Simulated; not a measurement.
TiO: a faulty run and its cure

Someone meant to compute TiO with r2SCAN, plane waves and PAW and wrote this input.

```yaml
crystal:
  lattice:
    - [4.989087772, 0.0, 0.0]
    - [-2.494543886, 4.3206767523, 0.0]
    - [0.0, 0.0, 2.87331344]
  atoms:
    - { symbol: Ti, position: [0.6910068294, 0.3155284634, 0.4862740106] }
    - { symbol: Ti, position: [0.3450658536, 0.6423257171, 0.4575387197] }
    - { symbol: Ti, position: [-0.0283234615, -0.0118423111, 0.010280803] }
    - { symbol: O, position: [0.6219329138, 0.6316854141, 0.0603204162] }
    - { symbol: O, position: [0.3769348873, 0.0228696307, 0.0169958691] }
    - { symbol: O, position: [-0.0273553912, 0.381349983, 0.016021775] }
basis:
  ecutwfc: 500
kpoints:
  mp_grid: { grid: [6, 6, 8] }
hamiltonian:
  xc: r2scan
scf:
  occupations: { method: gaussian, width: 0.1 }
output:
  forces: true
  stress: true
  eigenvalues: true
relax:
  adjacent_minimum: "off"
  f_tol: 0.005
  max_steps: 2
  cell: { stress_tol: 0.05 }
```

Command:

```bash
dft run input.yaml --threads 1 --pin off --max-ram 2560MiB --backend cpu --events-out ev --progress --plain --runs-dir out
```

Output, shortened (HF is the Harris–Foulkes energy, dr2 the density residual in eV):

```text
Symmetry: 1 space group operations
Space group: P1 (ITA 1), of the structure as read, at distance tolerance 4.0e-5 Å
k-points: 148 of 288 (time reversal used)
PAW frozen core: Ti, regenerated for the run's functional (the file was generated under x = pbe(κ = 0.804, μ = 0.2195), c = pbe(β = 0.0667))
PAW frozen core: O, regenerated for the run's functional (the file was generated under x = pbe(κ = 0.804, μ = 0.2195), c = pbe(β = 0.0667))
Initial density: superposition of atomic densities, corrected by the library's trained network
SCF iter   1: HF=-9225.773370 eV  Δρ=2.43e-2  dr2=3.73e-1  dr2_τ=3.70e-1
SCF iter   2: HF=-9226.028174 eV  Δρ=9.42e-3  dr2=3.96e-2  dr2_τ=6.79e-3
SCF iter   3: HF=-9226.032534 eV  Δρ=4.83e-3  dr2=1.27e-2  dr2_τ=8.16e-4
SCF iter   4: HF=-9226.035845 eV  Δρ=3.77e-3  dr2=1.35e-2  dr2_τ=7.86e-4
   ...
SCF 1 converged in 11 iterations: F = -9226.034904 eV  dr2 = 2.00e-8
relax step   1: F+E_penalty+E_count = -9226.03490361 eV  Δ(F+E_penalty+E_count) = +0.000e0 eV  max|allowed force component| = 3.799e0 eV/Å  Δτ_max = 0.0000 Å  P = +15.208 GPa  Ω = 61.938 Å³  (11 SCF iters, dr2 threshold 1.00e-7 eV, accepted)
Crystal: 6 atoms, lattice volume = 62.160 Å³
Basis set: ecut = 500 eV, 1567 PW (Γ), exchange–correlation on 160×160×96 points (64 copies of the dense FFT grid, shifted against one another)
Initial density: handed on by an earlier stage of this run
SCF iter  14: HF=-9227.328119 eV  Δρ=8.57e-7  dr2=8.96e-10  dr2_τ=2.55e-11
SCF iter  15: HF=-9227.328119 eV  Δρ=4.29e-7  dr2=1.82e-10  dr2_τ=8.07e-12
SCF iter  16: F=-9227.328119 eV  HF=-9227.328119 eV  Δρ=1.82e-7  dr2=3.51e-11  dr2_τ=1.57e-12
SCF 2 converged in 16 iterations: F = -9227.328119 eV  dr2 = 3.51e-11
relax step   2: F+E_penalty+E_count = -9227.32811856 eV  Δ(F+E_penalty+E_count) = -1.293e0 eV  max|allowed force component| = 2.172e0 eV/Å  Δτ_max = 0.1343 Å  P = +4.128 GPa  Ω = 62.160 Å³  energy of the carried Pulay correction = -2.083e-4 eV  (16 SCF iters, accepted)
Step failed. What follows is not a result of the run: it is the report of the last solve that finished, which converged after 16 SCF iterations.
Free energy (F): -9227.328119 eV
E sigma→0 (E₀):  -9227.326823 eV
Entropy (-TS):   -0.002590 eV (-0.432 meV/atom)
Fermi energy:    15.988184 eV
--- Forces (eV/Å), atoms counted from 1 ---
  atom   1  Ti    -2.02904573     0.27773160     1.38293612
  atom   2  Ti    -1.47338207     0.63783535     2.15973430
  atom   3  Ti     0.77028916     1.58389726    -0.31611229
  atom   4  O      0.55823235    -2.17218521    -1.82803138
  atom   5  O      0.43434724    -0.70199821    -0.43928348
  atom   6  O      1.73954610     0.37473062    -0.95926824
--- Stress (GPa, compression-positive) ---
        9.269429       5.155231      -6.294546
        5.155231       1.185477       1.463189
       -6.294547       1.463188       1.477639
  P = ⅓ Tr σ = 3.9775 GPa (39.775 kbar)
```

Task: Name the fault and the cure.

Result: The fault is a relaxation cut at too few steps. Forces or stress still stood over their tolerances at the last step allowed. The cure is more steps.

Fix:

```diff
 relax:
-  max_steps: 2
+  max_steps: 100
```

The mended run converges, with a pressure of -0.01 GPa, no gap.

Time of the mended run: 3.8 min on 1 thread of Intel(R) Xeon(R) 6975P-C (Granite Rapids), on a shared host, peak memory 0.73 GiB.

This form isn't the usual stable structure of the compound.